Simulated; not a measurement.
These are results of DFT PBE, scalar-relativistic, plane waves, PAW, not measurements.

Plane waves to 420 eV, a k mesh through Γ of 16×16×8 on the computed 2-atom cell and Gaussian smearing (0.10 eV); no spin polarisation.

```xyz
2
Lattice="2.8372 -0.1666 -0.0956 -1.5629 2.3738 0.0956 -0.1537 0.0887 4.3012" Properties=species:S:1:pos:R:3 pbc="T T T"
Mo    1.3881    0.6700   -0.0554
Ru   -0.1907    1.5815    2.2061
```

(1) Is this geometry at equilibrium? Which atom feels the largest force?

(2) Give all forces and the stress.

## Answers

(1) It isn't. Atom 1 (Mo) feels (-0.45, 0.26, 0.10) eV/Å, 0.533 eV/Å in size, and symmetry-related atoms feel the same size.

(2)
```json
{"atom": "Mo1", "Fx": "-0.453", "Fy": "0.262", "Fz": "0.102"}
{"atom": "Ru2", "Fx": "0.453", "Fy": "-0.262", "Fz": "-0.102"}
```
Stress (GPa, compression positive):
```
12.58 19.99  7.81
19.99 35.67 -4.51
 7.81 -4.51 26.63
```

The PBE single point behind this (2 atoms in its input) needed 17 s of wall time on one thread (processor not recorded). The command was `dft run input.yaml --threads 1 --pin off --max-ram 1331MiB --backend cpu --events-out ev --progress --plain --runs-dir out`. The program was a development build.
